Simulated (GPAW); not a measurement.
SnAs:

```
Sn As
1.0
     0.00000    2.84050    2.84050
     2.84050    0.00000    2.84050
     2.84050    2.84050    0.00000
Sn As
1 1
Direct
  0.00000 0.00000 0.00000
  0.50000 0.50000 0.50000
```

| Item | Value |
| --- | --- |
| Program | GPAW 26.7.0 |
| Task | relaxation of cell and atoms |
| Functional | PBEsol |
| Dispersion | D3(BJ) |
| Potentials or basis | PAW data sets generated in the run's folder for this functional |
| Cutoff | 600 eV |
| Basis | pw |
| k mesh | 8 × 8 × 8 |
| Occupations | fermi-dirac, width 0.05 eV |
| Spin | no spin polarisation |

At the start: pressure -1.7 GPa; volume 22.92 Å³/atom.

Problem. Where does the relaxation end?

Solution. Over 3 steps the energy falls by 2.9 meV/atom and the volume is 22.39 Å³/atom (-2.3 %); space group Fm-3m (No. 225, to 0.05 Å).

The path:
```
step  energy change (eV)  largest force (eV/Å)  pressure (GPa)  volume (Å³)
   1              0.0000                0.0000           -1.70        45.84
   2             -0.0023                0.0000           -1.33        45.60
   3             -0.0058                0.0000            0.05        44.78
```

Final structure:
```
CELL_PARAMETERS angstrom
0.00000 2.81844 2.81844
2.81844 0.00000 2.81844
2.81844 2.81844 0.00000
ATOMIC_POSITIONS crystal
Sn 0.00000 0.00000 0.00000
As 0.50000 0.50000 0.50000
```

Caveat: the real-space grid changes only in steps as the cell moves; pairwise dispersion overbinds metals, which lowers pressure and volume.

The PBEsol+D3(BJ) cell relaxation behind this (2 atoms in its input) took 49 s of wall time on one thread of Arm Neoverse V1. The host was shared, so the time is rough.
